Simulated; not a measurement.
Crystal: NaVS2.

```
V S Na
1.0
     1.79930    1.03883    6.46105
    -1.79930    1.03883    6.46105
     0.00000   -2.07765    6.46105
V S Na
1 2 1
Direct
  0.00000 0.00000 0.00000
  0.73562 0.73562 0.73562
  0.26438 0.26438 0.26438
  0.50000 0.50000 0.50000
```

The cell comes from a database or a generator and needn't be the stable form of this composition.

Base run:

- Program: an electronic-structure code
- Functional: r2SCAN
- Potentials or basis: built-in PAW
- Cutoff: 500 eV
- Density cutoff: 2000 eV
- k mesh: 9 × 9 × 9
- Occupations: fermi-dirac, width 0.05 eV
- Spin: collinear spin, ferromagnetic start
- Starting moments: [2.0, 0.0, 0.0, 0.0] μB
- Hubbard terms: V d U = 8 eV

Its results: band gap on the k mesh none (metal or under the smearing width); pressure 11.1 GPa; net moment 2.30 μB per cell; site moments V +2.47; S -0.24; Na -0.00 μB; largest force 1.536 eV/Å.

**Question.** The run is repeated on the same cell with these changes: hubbard terms from V d U = 8 eV to V d U = 5 eV. What comes out?

**Answer.** Band gap on the k mesh 2.26 eV, indirect (least direct gap 2.36 eV); pressure 4.3 GPa; net moment 2.00 μB per cell; site moments V +1.92; S -0.07; Na -0.00 μB; largest force 0.349 eV/Å.

Caveats: the magnetic or orbital state may not be the lowest; the PAW data sets come from PBE, with cores solved anew for the run's functional, which leaves a small shift of forces and pressure; forces of over 1 eV/Å show positions far from the minimum, so gaps and moduli don't describe the material at rest (some runs).

A k mesh can miss the band edges.

Not every run made on this cell is shown here.

Run times: of two timed runs behind this (r2SCAN+U band structure; inputs of 4 atoms), the shorter needed 2.9 min of wall time and the longer 4.1 min, on 2 threads of Arm Neoverse V2. Launch command: `dft run input.yaml --threads 2 --pin off --max-ram 5632MiB --backend cpu --events-out ev --progress --plain --runs-dir out`. The hosts were shared, and the program was a development build.
